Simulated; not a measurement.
Ca₃MgSi₂O₈: a run for the field gradients

```yaml
crystal:
  lattice:
    - [4.672, -2.654, 0.0]
    - [4.672, 2.654, 0.0]
    - [-0.4805044735, 0.0, 13.281310758]
  atoms:
    - { symbol: Ca, position: [0.69491, 0.65491, 0.08942] }
    - { symbol: Ca, position: [0.34509, 0.30509, 0.41058] }
    - { symbol: Ca, position: [0.30509, 0.34509, 0.91058] }
    - { symbol: Ca, position: [0.65491, 0.69491, 0.58942] }
    - { symbol: Ca, position: [0.0709, 0.9291, 0.25] }
    - { symbol: Ca, position: [0.9291, 0.0709, 0.75] }
    - { symbol: Mg, position: [0.0, 0.0, 0.5] }
    - { symbol: Mg, position: [0.0, 0.0, 0.0] }
    - { symbol: Si, position: [0.6744, 0.632, 0.36311] }
    - { symbol: Si, position: [0.368, 0.3256, 0.13689] }
    - { symbol: Si, position: [0.3256, 0.368, 0.63689] }
    - { symbol: Si, position: [0.632, 0.6744, 0.86311] }
    - { symbol: O, position: [0.855, 0.2824, 0.3743] }
    - { symbol: O, position: [0.7176, 0.145, 0.1257] }
    - { symbol: O, position: [0.145, 0.7176, 0.6257] }
    - { symbol: O, position: [0.2824, 0.855, 0.8743] }
    - { symbol: O, position: [0.8476, 0.766, 0.4245] }
    - { symbol: O, position: [0.234, 0.1524, 0.0755] }
    - { symbol: O, position: [0.1524, 0.234, 0.5755] }
    - { symbol: O, position: [0.766, 0.8476, 0.9245] }
    - { symbol: O, position: [0.3759, 0.7547, 0.4258] }
    - { symbol: O, position: [0.2453, 0.6241, 0.0742] }
    - { symbol: O, position: [0.6241, 0.2453, 0.5742] }
    - { symbol: O, position: [0.7547, 0.3759, 0.9258] }
    - { symbol: O, position: [0.5824, 0.755, 0.2523] }
    - { symbol: O, position: [0.245, 0.4176, 0.2477] }
    - { symbol: O, position: [0.4176, 0.245, 0.7477] }
    - { symbol: O, position: [0.755, 0.5824, 0.7523] }
kpoints:
  mp_grid: { grid: [5, 5, 2] }
scf:
  occupations: { method: fermi_dirac, width: 0.02 }
  max_iter: 50
hamiltonian:
  xc: pbe
  pseudopotentials: { kind: paw }
  hubbard: { sites: [{ species: Ca, l: f, u_eff: 4.0 }] }
output:
  forces: true
  stress: true
  populations: true
  efg:
    quadrupole_moments_barn: { Ca: -0.0408, Mg: 0.1994, O: -0.02558 }
    contact_densities: true
```

```sh
dft run input.yaml --threads 1 --pin off --max-ram 3072MiB --backend cpu --events-out ev --progress --plain --runs-dir out
```

Task: Does this calculation finish, and if not, why?

Result: The program refused the input. The input holds a U on a shell that isn't there. The program says:

```
Error: inconsistent input (hamiltonian.hubbard.sites[].l, hamiltonian.hubbard.sites[].shell): the file of Ca doesn't list 4f, and it can't be added: PBE doesn't bind the shell 4f of the free atom, whose level lies at +0.99 eV. Type an atom or ion with it (hamiltonian.pseudopotentials.projection_atoms), take another file or name another shell
```

Against a sound input the change was `hamiltonian.hubbard`: not typed → {sites: [{species: Ca, l: f, u_eff: 4.0}]}; `scf.max_iter`: not typed → 50.

With the sound settings the run converges and gives V_zz (10²¹ V/m²) Ca1 -4.02 (η 0.33), Ca5 4.17 (η 0.46), Mg 0.91 (η 0.59), Si -2.28 (η 0.69), O13 3.76 (η 0.44), O17 3.60 (η 0.24), among others; a site carries the number of its first atom in the input. At this cell the principal stresses reach 6 GPa in size with PBE, which can matter for small gradients. The largest force is 1.2 eV/Å, so the atoms aren't at the calculated equilibrium and relaxing them would move these values.
